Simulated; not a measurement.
ZnO: energy along a strain

ZnO, P4_2/mnm, a = 5.513 Å, c = 3.242 Å. This isn't the usual stable structure of the compound. The program: PBEsol, PAW, 420 eV, Γ-centred 6×6×8 mesh on 8 atoms, Gaussian smearing 0.05 eV; no spin polarisation. Cell vectors (Å): 5.513 0.000 0.000; 0.000 5.513 0.000; 0.000 0.000 3.242. The cell is strained by x per cent times the pattern (0 0 0 0 1 0) in the order xx yy zz yz xz xy (engineering shears), with fractional coordinates held. y is the free energy over the start, V0 = 12.321 Å³/atom. Symmetry makes y even in x.

```tsv
x (%)	y (meV/atom)
-6.00	?
-3.00	2.46
0.00	0.00
0.75	0.14
1.50	0.60
2.25	1.38
3.75	3.85
4.50	5.56
5.25	7.58
```

Q: Fit y = c2 x² + c4 x⁴ to the other rows, get the stiffness along the pattern, and predict the missing energy.

A: Least squares on the rows shown. y = 0.2723 x² + 0.0001035 x⁴. The clamped-ion stiffness p·C·p = 2 × 2.723 eV × 160.2 / 12.321 Å³ = 71 GPa, which is C55 in these axes. At x = -6.00 the fit asked for gives 9.94 meV/atom. The run gave 9.91 meV/atom, so the fit is 0.03 meV/atom too high, a small miss on the scale of the series.

Cost: 9 runs of about 4 core-minutes in all, on Intel Xeon Processor @ 2.70GHz (shared hosts).